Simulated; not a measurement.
# Relativity in YTe

```xyz
2
Lattice="0.0000 3.0803 3.0803 3.0803 0.0000 3.0803 3.0803 3.0803 0.0000" Properties=species:S:1:pos:R:3 pbc="T T T"
Y     0.0000    0.0000    0.0000
Te    3.0803    3.0803    3.0803
```

Atom numbers follow the list: Y1, Te2.

The cell is the one relaxed in the Materials Project (mp-1708), not relaxed further here; entries there can be hypothetical.

Spin polarisation is left out, and whether a magnetic state lies lower isn't shown here.

One fixed cell is solved with PBEsol by PAW (frozen-core files) under different relativistic treatments. Pressure is positive in compression.

Numerical set-up: a Γ-centred 9×9×9 k mesh, Fermi–Dirac smearing of 0.08 eV, cutoff 420 eV, no spin polarisation; the PAW files were made with PBE, and the program remakes their frozen cores for this functional.

```json
{"setting": "scalar-relativistic", "P (GPa)": "-2.48", "lowest level at Γ above −25 eV, from the valence-band top or, without a gap, the Fermi level (eV)": "?"}
{"setting": "with spin–orbit coupling", "P (GPa)": "-2.48", "lowest level at Γ above −25 eV, from the valence-band top or, without a gap, the Fermi level (eV)": "?"}
```

**Question.** Give the missing entry: row "scalar-relativistic", column "lowest level at Γ above −25 eV, from the valence-band top or, without a gap, the Fermi level (eV)".

**Answer.** -23.77.

**Question.** What belongs in the row "with spin–orbit coupling", column "lowest level at Γ above −25 eV, from the valence-band top or, without a gap, the Fermi level (eV)"?

**Answer.** -24.76.

Of two timed runs behind this (inputs of 2 atoms), the shorter took 11 s of wall time and the longer 19 s, on one thread of Intel Xeon 6975P-C (Granite Rapids), where recorded. Some hosts were shared, and the program was a development build.
